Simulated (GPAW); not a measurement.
# ZrOs (Pm-3m) in GPAW: convergence with k mesh

Aim: find how far k mesh must go before the results for ZrOs settle, at r2SCAN. This setting moves, with any that are tied to it; all else stays.

All numbers are computed with GPAW 26.7.0; they aren't measurements. Logs are shortened: lines on timing, memory, paths and dates and some standing lists are left out, and cuts for length are marked. The log counts tension as positive stress, the text compression.

## (1) The structure

It takes space group Pm-3m (No. 221, cubic). The conventional cell has a = 3.263 Å, b = 3.263 Å, c = 3.263 Å, α = 90.00°, β = 90.00°, γ = 90.00°. Os (site symmetry m-3m) has 8 Zr at 2.83 Å as nearest neighbours. Zr (site symmetry m-3m) has 8 Os at 2.83 Å as nearest neighbours.

## (2) With k mesh 2 × 2 × 2

run.py reads:

```python
from ase.dft.bandgap import bandgap
from ase.io import read, write
from ase.units import GPa
from gpaw import GPAW, PW

atoms = read('POSCAR')

calc = GPAW(mode=PW(600),
            xc='MGGA_X_R2SCAN+MGGA_C_R2SCAN',
            kpts={'size': (2, 2, 2), 'gamma': True},
            occupations={'name': 'fermi-dirac', 'width': 0.05},
            nbands=26,
            convergence={'density': 1e-05, 'energy': 1e-05},
            maxiter=100,
            txt='gpaw.txt')
atoms.calc = calc
energy = atoms.get_potential_energy()
forces = atoms.get_forces()
stress = atoms.get_stress()
calc.write('gs.gpw')
write('result.traj', atoms)
print(f'Energy: {energy:.6f} eV')
print('Forces (eV/A):')
print(forces.round(4))
print('Stress (GPa):', (stress / GPa).round(3))
print('Fermi level:', round(calc.get_fermi_level(), 4), 'eV')
print(f'Gap: {bandgap(calc)[0]:.4f} eV, direct: {bandgap(calc, direct=True)[0]:.4f} eV')
```

POSCAR reads:

```
ZrOs
1.0
    3.2630000000      0.0000000000      0.0000000000
    0.0000000000      3.2630000000      0.0000000000
    0.0000000000      0.0000000000      3.2630000000
Os Zr
1 1
Direct
    0.0000000000      0.0000000000      0.0000000000
    0.5000000000      0.5000000000      0.5000000000
```

Potentials or basis: GPAW PAW data sets (gpaw-data 1.2.1), pw.

The run is started by

```console
> OMP_NUM_THREADS=1 python run.py
```

gpaw.txt:

```text
__  _  _
 | _ |_)|_||  |
 |__||  | ||/\| - 26.7.0

Input parameters:
  mode=PW(ecut=600.0),
  convergence={'density': 1e-05, 'energy': 1e-05},
  kpts=MonkhorstPack(size=(2, 2, 2), gamma=True),
  maxiter=100,
  nbands=26,
  occupations=Occupations(name='fermi-dirac', width=0.05),
  xc=XC(name='MGGA_X_R2SCAN+MGGA_C_R2SCAN')

Diagonalizing LCAO Hamiltonian
Converting LCAO to pw mode
   .-------.
  /|       |
 * |       |
 | |  Zr   |
 | .-------.
 |/       /
 Os------*

Atoms  # Å, Bohr magnetons
|   | symbol |        x |        y |        z |    initial magnetic moments |
|---|--------|----------|----------|----------|-----------------------------|
| 0 |     Os | 0.000000 | 0.000000 | 0.000000 | ( 0.0000,  0.0000,  0.0000) |
| 1 |     Zr | 1.631500 | 1.631500 | 1.631500 | ( 0.0000,  0.0000,  0.0000) |

Unit cell  # Å
| periodic |        x |        y |        z |  lengths |    angles |
|----------|----------|----------|----------|----------|-----------|
|      yes | 3.263000 | 0.000000 | 0.000000 | 3.263000 | 90.000000 |
|      yes | 0.000000 | 3.263000 | 0.000000 | 3.263000 | 90.000000 |
|      yes | 0.000000 | 0.000000 | 3.263000 | 3.263000 | 90.000000 |

Number of symmetries: 48
Symmetry operations  # r_c * U_cc + t_c -> r_c
|    | kind |            matrix            |
|----|------|------------------------------|
|  0 |  E   |  1, 0, 0,  0, 1, 0,  0, 0, 1 |
|  1 |  σ   |  1, 0, 0,  0, 1, 0,  0, 0,-1 |
|  2 |  σ   |  1, 0, 0,  0, 0, 1,  0, 1, 0 |
|  3 |  C4  |  1, 0, 0,  0, 0, 1,  0,-1, 0 |
|  4 |  C4  |  1, 0, 0,  0, 0,-1,  0, 1, 0 |
|  5 |  σ   |  1, 0, 0,  0, 0,-1,  0,-1, 0 |
|  6 |  σ   |  1, 0, 0,  0,-1, 0,  0, 0, 1 |
|  7 |  C2  |  1, 0, 0,  0,-1, 0,  0, 0,-1 |
|  8 |  σ   |  0, 1, 0,  1, 0, 0,  0, 0, 1 |
|  9 |  C2  |  0, 1, 0,  1, 0, 0,  0, 0,-1 |
| 10 |  C3  |  0, 1, 0,  0, 0, 1,  1, 0, 0 |
| 11 |  S6  |  0, 1, 0,  0, 0, 1, -1, 0, 0 |
| 12 |  S6  |  0, 1, 0,  0, 0,-1,  1, 0, 0 |
| 13 |  C3  |  0, 1, 0,  0, 0,-1, -1, 0, 0 |
| 14 |  C4  |  0, 1, 0, -1, 0, 0,  0, 0, 1 |
| 15 |  S4  |  0, 1, 0, -1, 0, 0,  0, 0,-1 |
| 16 |  C3  |  0, 0, 1,  1, 0, 0,  0, 1, 0 |
[... 154 lines left out ...]
maximum number of iterations: 100

SCF iterations
|iter     | |      energy | eigst |  dens |
|---------|-|-------------|-------|-------|
|iter:   1| |  -49.055828 | +0.26 |       |
|iter:   2| |  -43.265720 | -1.34 | -1.45 |
|iter:   3| |-130775.020679 | +4.56 | -1.44 |
|iter:   4| |  -20.711609 | +3.45 | +1.07 |
|iter:   5| |  -40.754309 | +1.15 | -0.48 |
|iter:   6| |  -41.776990 | -0.79 | -1.33 |
|iter:   7| |  -43.362256 | -0.22 | -1.54 |
|iter:   8| |  -43.354394 | -2.40 | -1.51 |
|iter:   9| |  -43.292335 | -3.04 | -1.58 |
|iter:  10| |  -43.279574 | -3.80 | -1.74 |
|iter:  11| |  -43.264601 | -3.80 | -1.84 |
|iter:  12| |  -43.271368 | -4.75 | -1.99 |
|iter:  13| |  -43.269304 | -5.04 | -1.92 |
|iter:  14| |  -43.253867 | -3.41 | -1.96 |
|iter:  15| |  -43.256037 | -4.02 | -2.24 |
|iter:  16| |  -43.256988 | -4.11 | -2.45 |
|iter:  17| |  -43.259187 | -4.51 | -2.68 |
|iter:  18| |  -43.258293 | -5.59 | -2.91 |
|iter:  19| |  -43.258427 | -6.09 | -3.81 |
|iter:  20| |  -43.258410c| -6.93 | -4.19 |
|iter:  21| |  -43.258416c| -7.54c| -4.93 |
|iter:  22| |  -43.258413c| -8.28c| -5.28c|

Converged in 22 steps
Energy contributions relative to reference atoms: (reference = -566817.528274)

Energy contributions:
  Kinetic:          18.441504
  Coulomb:         -15.225525
  Zero:              0.111119
  External:          0.000000
  Xc:              -46.551340
  Entropy:          -0.068343
  Spinorbit:         0.000000
  ----------------------------
  Free energy:     -43.292585
  Extrapolated:    -43.258413

dipole moment: (-11.405036, -11.405036, -11.405036)  # |e|*Ang

Fermi level: 13.600
Eigenvalues  # (at kpt = [0.000, 0.000, 0.000])
| band index |      eig [eV] | occ [0-2] |
|------------|---------------|-----------|
|          0 |       -37.569 |     2.000 |
|        ... |               |           |
|          5 |       -14.764 |     2.000 |
|          6 |       -14.764 |     2.000 |
|          7 |         4.296 |     2.000 |
|          8 |         7.368 |     2.000 |
|          9 |         7.368 |     2.000 |
|         10 |        11.140 |     2.000 |
[... 8 lines left out ...]
|         19 |        21.104 |     0.000 |
|         20 |        21.104 |     0.000 |
|        ... |               |           |
|         25 |        33.873 |     0.000 |

No gap
No difference between direct/indirect transitions

Forces  # eV/Ang
|        x |        y |        z |
|----------|----------|----------|
| -0.00000 |  0.00000 | -0.00000 |  # Os   0
| -0.00000 | -0.00000 | -0.00000 |  # Zr   1

Stress tensor  # eV/Ang^3
|         x |         y |         z |
|-----------|-----------|-----------|
| -0.025020 |  0.000000 |  0.000000 |
|  0.000000 | -0.025020 |  0.000000 |
|  0.000000 |  0.000000 | -0.025020 |

# Writing to gs.gpw (mode='')
```

Wall time 13 s (1 thread of Arm Neoverse V2, shared host); peak memory 0.34 GiB.

What came out:

- Free energy: -43.2926 eV
- Pressure: 4.0 GPa
- Band gap on the k mesh: none (metal or under the smearing width)

## (3) With k mesh 3 × 3 × 3

Changes to run.py since step 2:

```diff
@@ -9,3 +9,3 @@
             xc='MGGA_X_R2SCAN+MGGA_C_R2SCAN',
-            kpts={'size': (2, 2, 2), 'gamma': True},
+            kpts={'size': (3, 3, 3), 'gamma': True},
             occupations={'name': 'fermi-dirac', 'width': 0.05},
```

POSCAR is that of step 2.

Potentials or basis: GPAW PAW data sets (gpaw-data 1.2.1), pw.

The run is started by

```console
> OMP_NUM_THREADS=1 python run.py
```

It took 8.8 s on 1 thread of Arm Neoverse V2, shared host; peak memory 0.34 GiB.

Results:

```yaml
Free_energy: -45.9464 eV
Pressure: 2.0 GPa
Band_gap_on_the_k_mesh: 0.91 eV, direct
```

## (4) With k mesh 4 × 4 × 4

Changes to run.py since step 3:

```diff
@@ -9,3 +9,3 @@
             xc='MGGA_X_R2SCAN+MGGA_C_R2SCAN',
-            kpts={'size': (3, 3, 3), 'gamma': True},
+            kpts={'size': (4, 4, 4), 'gamma': True},
             occupations={'name': 'fermi-dirac', 'width': 0.05},
```

POSCAR is that of step 3.

The run is started by

```console
> OMP_NUM_THREADS=1 python run.py
```

Run time: 15 s. Hardware: 1 thread of Arm Neoverse V2, shared host; peak memory 0.34 GiB.

Results:

| Quantity | Value |
| --- | --- |
| Free energy | -45.5333 eV |
| Pressure | 3.2 GPa |
| Band gap on the k mesh | none (metal or under the smearing width) |

## (5) With k mesh 5 × 5 × 5

Changes to run.py since step 4:

```diff
@@ -9,3 +9,3 @@
             xc='MGGA_X_R2SCAN+MGGA_C_R2SCAN',
-            kpts={'size': (4, 4, 4), 'gamma': True},
+            kpts={'size': (5, 5, 5), 'gamma': True},
             occupations={'name': 'fermi-dirac', 'width': 0.05},
```

POSCAR is that of step 4.

The run is started by

```console
> OMP_NUM_THREADS=1 python run.py
```

It took 14 s on 1 thread of Arm Neoverse V2, shared host; peak memory 0.34 GiB.

The run converged. Its results:

- Free energy: -45.7320 eV
- Pressure: 2.0 GPa
- Band gap on the k mesh: none (metal or under the smearing width)

## (6) With k mesh 6 × 6 × 6

Changes to run.py since step 5:

```diff
@@ -9,3 +9,3 @@
             xc='MGGA_X_R2SCAN+MGGA_C_R2SCAN',
-            kpts={'size': (5, 5, 5), 'gamma': True},
+            kpts={'size': (6, 6, 6), 'gamma': True},
             occupations={'name': 'fermi-dirac', 'width': 0.05},
```

POSCAR is that of step 5.

Potentials or basis: GPAW PAW data sets (gpaw-data 1.2.1), pw.

The run is started by

```console
> OMP_NUM_THREADS=1 python run.py
```

It took 25 s on 1 thread of Arm Neoverse V2, shared host; peak memory 0.35 GiB.

It converged, with:

```
Free energy            : -45.6324 eV
Pressure               : 2.8 GPa
Band gap on the k mesh : none (metal or under the smearing width)
```

## (7) With k mesh 7 × 7 × 7

Changes to run.py since step 6:

```diff
@@ -9,3 +9,3 @@
             xc='MGGA_X_R2SCAN+MGGA_C_R2SCAN',
-            kpts={'size': (6, 6, 6), 'gamma': True},
+            kpts={'size': (7, 7, 7), 'gamma': True},
             occupations={'name': 'fermi-dirac', 'width': 0.05},
```

POSCAR is that of step 6.

The run is started by

```console
> OMP_NUM_THREADS=1 python run.py
```

It took 27 s on 1 thread of Arm Neoverse V2, shared host; peak memory 0.35 GiB.

The run converged. Its results:

| Quantity | Value |
| --- | --- |
| Free energy | -45.6929 eV |
| Pressure | 2.7 GPa |
| Band gap on the k mesh | none (metal or under the smearing width) |

## (8) With k mesh 9 × 9 × 9

Changes to run.py since step 7:

```diff
@@ -9,3 +9,3 @@
             xc='MGGA_X_R2SCAN+MGGA_C_R2SCAN',
-            kpts={'size': (7, 7, 7), 'gamma': True},
+            kpts={'size': (9, 9, 9), 'gamma': True},
             occupations={'name': 'fermi-dirac', 'width': 0.05},
```

POSCAR is that of step 7.

The run is started by

```console
> OMP_NUM_THREADS=1 python run.py
```

Run time: 45 s. Hardware: 1 thread of Arm Neoverse V2, shared host; peak memory 0.36 GiB.

It converged, with:

```yaml
Free_energy: -45.6818 eV
Pressure: 2.2 GPa
Band_gap_on_the_k_mesh: none (metal or under the smearing width)
```

## (9) With k mesh 11 × 11 × 11

Changes to run.py since step 8:

```diff
@@ -9,3 +9,3 @@
             xc='MGGA_X_R2SCAN+MGGA_C_R2SCAN',
-            kpts={'size': (9, 9, 9), 'gamma': True},
+            kpts={'size': (11, 11, 11), 'gamma': True},
             occupations={'name': 'fermi-dirac', 'width': 0.05},
```

POSCAR is that of step 8.

Potentials or basis: GPAW PAW data sets (gpaw-data 1.2.1), pw.

The run is started by

```console
> OMP_NUM_THREADS=1 python run.py
```

Run time: 65 s. Hardware: 1 thread of Arm Neoverse V2, shared host; peak memory 0.37 GiB.

The run converged. Its results:

| Quantity | Value |
| --- | --- |
| Free energy | -45.6857 eV |
| Pressure | 2.1 GPa |
| Band gap on the k mesh | none (metal or under the smearing width) |

## (10) Summary

```csv
k mesh,"energy less the tightest run, at zero smearing (meV/atom)",pressure (GPa),gap on the mesh (eV),SCF cycles,CPU time (s),peak memory (GiB)
2 × 2 × 2,1212.62,4.01,0.000,22,13,0.34
3 × 3 × 3,-131.37,1.96,0.906,14,8.8,0.34
4 × 4 × 4,78.66,3.17,0.000,13,15,0.34
5 × 5 × 5,-21.84,1.98,0.000,12,14,0.34
6 × 6 × 6,27.11,2.79,0.000,13,25,0.35
7 × 7 × 7,-3.89,2.70,0.000,14,27,0.35
9 × 9 × 9,2.24,2.24,0.000,14,45,0.36
11 × 11 × 11,0.00,2.14,0.000,13,65,0.37
```

Against the tightest run, the pressure stays within 0.1 GPa from 9 × 9 × 9 on; the gap on the mesh stays within 0.01 eV from 4 × 4 × 4 on. Not settled before the last step: the energy (to 1 meV/atom). Meshes of other sizes hit other points, so gaps and Fermi surfaces needn't settle smoothly. The tightest run that finished is the yardstick and may itself not be fully converged.

Caveats: the PAW data sets were made with another functional, which shifts forces and pressure a little.
